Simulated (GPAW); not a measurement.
Runs of GPAW 26.7.0 on BeTe. The structure is cubic, space group F-43m (No. 216). The conventional cell has a = 5.540 Å, b = 5.540 Å, c = 5.540 Å, α = 90.00°, β = 90.00°, γ = 90.00°. Te (site symmetry -43m) has 4 Be at 2.40 Å as nearest neighbours. Be (site symmetry -43m) is surrounded by 4 Te at 2.40 Å. 

| task | level | potentials or basis | cell | k mesh | cutoff (eV) | smearing | maxiter | response ecut | response k mesh | response bands | kernels | gap on the mesh (eV) | pressure (GPa) | relaxed volume (Å³/atom) |
| --- | --- | --- | --- | --- | --- | --- | --- | --- | --- | --- | --- | --- | --- | --- |
| single point | PBE | GPAW PAW data sets (gpaw-data 1.2.1), pw | F-43m, 21.25 Å³/atom | 8 × 8 × 8 | 800 | gaussian 0.027 eV | 150 | - | - | - | - | 1.86 | 4.4 | - |
| single point | PBE | GPAW PAW data sets (gpaw-data 1.2.1), pw | F-43m, 21.25 Å³/atom | 8 × 8 × 8 | 800 | gaussian 0.023 eV | 150 | - | - | - | - | 1.86 | 4.4 | - |
| dielectric tensor | PBE | GPAW PAW data sets (gpaw-data 1.2.1), pw | F-43m, 22.1 Å³/atom | 7 × 7 × 7 | 650 | fermi-dirac 0.001 eV | 150 | 80 eV | 21 × 21 × 21 | 24 | ["RPA"] | 2.01 | - | - |
| relaxation of cell and atoms | revPBE+D3(BJ) | the program's PAW data sets (release 1.2.1) made for this functional, pw | relaxed | 8 × 8 × 8 | 800 | fermi-dirac 0.05 eV | 150 | - | - | - | - | 1.92 | 0.3 | - |
| relaxation of cell and atoms | RPBE+D4 | the program's PAW data sets (release 1.2.1) made for this functional, pw | relaxed | 8 × 8 × 8 | 800 | fermi-dirac 0.05 eV | 150 | - | - | - | - | 1.98 | -0.1 | (a) |
| single point | PBE | GPAW PAW data sets (gpaw-data 1.2.1), pw | F-43m, 21.25 Å³/atom | 7 × 7 × 7 | 650 | fermi-dirac 0.05 eV | 120 | - | - | - | - | 1.92 | 4.4 | - |
| relaxation of cell and atoms | RPBE+D3(BJ) | the program's PAW data sets (release 1.2.1) made for this functional, pw | relaxed | 8 × 8 × 8 | 800 | fermi-dirac 0.05 eV | 150 | - | - | - | - | 1.58 | -0.1 | (b) |
| relaxation of cell and atoms | revPBE+D4 | the program's PAW data sets (release 1.2.1) made for this functional, pw | relaxed | 8 × 8 × 8 | 800 | fermi-dirac 0.05 eV | 150 | - | - | - | - | 1.98 | 0.0 | 21.73 |

Alike in all rows: no spin polarisation.

Fill in the values left out.

(a) 21.57; (b) 18.92.

Caveats: spin-orbit coupling is left out, which moves the levels of the heavy elements; the real-space grid changes only in steps as the cell moves (some runs); an odd mesh through Γ misses points on the zone boundary, where band edges often lie (some runs); the long-wavelength limit can be off by a per cent or two (some runs); the relaxation stopped at its first step, so nothing moved (some runs); the cutoff is short for stress and forces, so pressures can be off by a GPa or more (some runs); the volume moved by -11 % from the deposited cell, more than functionals usually miss (some runs).

A k mesh can miss the band edges, and the runs leave out spin-orbit coupling on Te.

Timing: 8 timed runs behind this (inputs of 2 atoms) took 11 s to 3.8 min of wall time each (median 29 s), on one thread of Arm Neoverse V2 or Intel Xeon at 2.5 GHz (Skylake/Cascade Lake). Among them: PBE single point (3 runs), 11 to 19 s each; revPBE+D3(BJ) cell relaxation, 12 s; RPBE+D3(BJ) cell relaxation, 39 s; revPBE+D4 cell relaxation, 62 s; RPBE+D4 cell relaxation, 1.7 min. This isn't a like-for-like benchmark. The hosts were shared with other jobs, which can slow a run.
